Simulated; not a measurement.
## CoS under changes of volume

One of the cells (16.453 Å³/atom); the others are scaled copies at fixed shape and fractional positions:

```
CELL_PARAMETERS angstrom
3.62338 0.00000 0.00000
0.00000 3.62338 0.00000
0.00000 0.00000 5.01289
ATOMIC_POSITIONS crystal
Co 0.50000 0.50000 0.00000
Co 0.00000 0.00000 0.00000
S 0.00000 0.50000 0.23491
S 0.50000 0.00000 0.76509
```

Measurements of this composition are mostly on another form, of space group No. 194.

| Quantity | Value |
| --- | --- |
| Program | unnamed code |
| Functional | PBE |
| Potentials or basis | built-in PAW |
| Cutoff | 420 eV (not typed: the program's choice for these potentials) |
| k mesh | 7 × 7 × 6 |
| Occupations | fermi-dirac, width 0.05 eV |
| Spin | collinear spin, ferromagnetic start |
| Starting moments | [2.0, 2.0, 0.0, 0.0] μB |

| volume (Å³/atom) | energy over the lowest point (meV/atom) | pressure (GPa) | moment (μB per cell) | largest force (eV/Å) |
| --- | --- | --- | --- | --- |
| 15.466 | ? | ? | ? | ? |
| 15.795 | 27.66 | 8.8 | 0.92 | 1.095 |
| 16.124 | 12.72 | 5.8 | 0.94 | 0.738 |
| 16.453 | 3.71 | 3.1 | 0.95 | 0.408 |
| 16.782 | 0.00 | 0.6 | 0.96 | 0.104 |
| 17.111 | 1.02 | -1.5 | 0.98 | 0.177 |
| 17.441 | 6.28 | -3.5 | 1.00 | 0.437 |

**Question.** What does the run at 15.466 Å³/atom give?

**Answer.** Energy over the lowest point 49.24 meV/atom; pressure 12.2 GPa; moment 0.91 μB per cell; largest force 1.482 eV/Å.

Worked out: A Birch-Murnaghan fit of order 3 (a polynomial in V^(-2/3)) to the other rows has its minimum at 16.87 Å³/atom with B0 = V·E''(V) = 114 GPa and B' = 4.8 at fixed shape and positions, which overstates the stiffness. It gives 49.26 meV/atom at 15.466 Å³/atom, against the run's 49.24, and -dE/dV = 12.3 GPa, against 12.2. A straight line through the other rows of the moment, of slope 0.046 μB per Å³/atom, extrapolates to 0.91 μB, against the run's 0.91.

Energies are extrapolated to zero smearing.

Caveats: forces of over 1 eV/Å show positions far from the minimum, so gaps and moduli don't describe the material at rest (some runs).

Run times: 7 timed runs behind this (PBE single point; inputs of 4 atoms) needed 5.9 to 8.9 s of wall time each (median 7 s), on 2 threads of Arm Neoverse V2. Launch command: `dft run input.yaml --threads 2 --pin off --max-ram 5120MiB --backend cpu --events-out ev --progress --plain --runs-dir out`. The hosts were shared, and the program was a development build.
